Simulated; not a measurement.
The calculation used an electronic-structure code, DFT PBE, scalar-relativistic, plane waves, PAW. All cells share a 420 eV cutoff and Γ-centred k meshes spaced at most 0.3 Å⁻¹ (0.19 for metals, 2π included).

These are static lattice energies at zero pressure. Only the structures computed here compete, so a lower one can exist. The k mesh leaves about 4 meV/atom of noise in metals. Weakly bound directions are ill-defined at this level, which has no dispersion term (PtS2 P-3m1). Spin–orbit coupling is left out. No run is spin-polarised.

3 distinct structures were compared, and only named types are asked about.

Q: Which is lower for PtS2, the cadmium iodide or the cubic Laves (C15) structure, and by how much?

A: The cadmium iodide structure, by 1661 meV/atom. It takes 24.0 Å³/atom against 16.1.

Cost: 5 of the runs behind this (PBE cell relaxation) took 11 s to 1.8 min of wall time each (median 30 s), on 1 to 4 threads of Arm Neoverse V2 (where recorded). Some hosts were shared, so the times are rough. The program was a development build.
